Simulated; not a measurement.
## NbRu: the effect of functional

NbRu:

```xyz
2
Lattice="3.0199 0.0000 0.0000 0.0000 3.0199 0.0000 0.0000 0.0000 3.4024" Properties=species:S:1:pos:R:3 pbc="T T T"
Ru    1.5099    1.5099    1.7012
Nb    0.0000    0.0000    0.0000
```

The cell isn't the ideal one: volume scaled by 1.02.

Alike in all runs:

```yaml
Program: an electronic-structure code
Task: single point
Potentials_or_basis: all-electron LAPW, scalar-relativistic
Basis_error_allowed: 0.001 eV/atom
k_mesh: 9 × 9 × 8
Occupations: fermi-dirac, width 0.05 eV
Spin: no spin polarisation
```

```csv
functional,cutoff,pressure (GPa)
LDA,252 eV (chosen from the basis error),-5.4
PBEsol,253 eV (chosen from the basis error),-0.6
r2SCAN,253 eV (chosen from the basis error),?
```

Question: What does the run with functional r2SCAN give?

Answer: Pressure 4.4 GPa.

Time and hardware: 3 timed runs behind this (inputs of 2 atoms) took 26 to 34 s of wall time each, on one thread of Arm Neoverse V1. The hosts were shared with other jobs. The program was a development build.
